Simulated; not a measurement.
A 3-atom cell of K2Se started from a crystallographic database (r2SCAN geometry), in the program:

```
K Se
1.0
     0.00000    3.84048    3.84048
     3.84048    0.00000    3.84048
     3.84048    3.84048    0.00000
K Se
2 1
Direct
  0.25000 0.25000 0.25000
  0.75000 0.75000 0.75000
  0.00000 0.00000 0.00000
```

G0W0@r2SCAN with 621 empty bands, a screening cutoff of 180 eV and a 4×4×4 mesh (PAW, contour deformation) gives 3.931 eV over the mesh points, from an r2SCAN gap of 2.544 eV; it sums over 638 bands with 609 plane waves in the screening and a wave cutoff of 500 eV. The G0W0 figures hold for the stated bands, cutoff and mesh and aren't extrapolated. Calculated for a static, non-magnetic cell.

Q: Estimate the gap with starting point PBE0.

A: 4.489 eV (+0.558 eV), from a Kohn-Sham gap of 3.687 eV.

Q: Estimate the gap with potentials of the kind norm-conserving.

A: 3.930 eV (-0.001 eV), from a Kohn-Sham gap of 2.548 eV.

Q: Estimate the gap with mesh 6×6×6, empty bands 184, screening cutoff 80 eV.

A: 3.744 eV (-0.187 eV), from a Kohn-Sham gap of 2.544 eV.

Q: Estimate the gap with starting point HSE06.

A: 4.235 eV (+0.304 eV), from a Kohn-Sham gap of 3.008 eV.

The runs are scalar-relativistic, without spin-orbit coupling.

Time and hardware: 5 timed runs behind this (inputs of 3 atoms) took 22 to 93 s of wall time each (median 46 s), on one NVIDIA H100 GPU, with 2 threads of AMD EPYC 7R13 (Zen 3). The hosts were shared, so the times are rough. The program was a development build.
